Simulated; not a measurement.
ScF3:

```
Sc F
1.0
     4.01245    0.00000    0.00000
     0.00000    4.01245    0.00000
     0.00000    0.00000    4.01245
Sc F
1 3
Direct
  0.00000 0.00000 0.00000
  0.00000 0.00000 0.50000
  0.00000 0.50000 0.00000
  0.50000 0.00000 0.00000
```

Base run:

- Program: an electronic-structure code
- Functional: HSE03
- Potentials or basis: built-in PAW
- Cutoff: 420 eV (not typed: the program's choice for these potentials)
- k mesh: 4 × 4 × 4
- Occupations: fermi-dirac, width 0.05 eV
- Spin: no spin polarisation

Its results: band gap on the k mesh 8.56 eV, indirect (least direct gap 9.08 eV); pressure 1.7 GPa.

**Question.** The run is repeated on the same cell with these changes: functional from HSE03 to B3LYP. What comes out?

**Answer.** Band gap on the k mesh 8.98 eV, indirect (least direct gap 9.49 eV); pressure 3.2 GPa.

Caveats: the PAW data sets come from PBE, with cores solved anew for the run's functional, which leaves a small shift of forces and pressure; the thresholds are loose for stress.

Wall time of the runs with 4 atoms in the input: B3LYP band structure, 4.7 min; HSE03 band structure, 5.9 min. They ran on 2 threads of Intel Xeon at 2.5 GHz (Skylake/Cascade Lake). The times give a sense of scale, and aren't a controlled comparison. The hosts were shared with other jobs. The program was a development build.
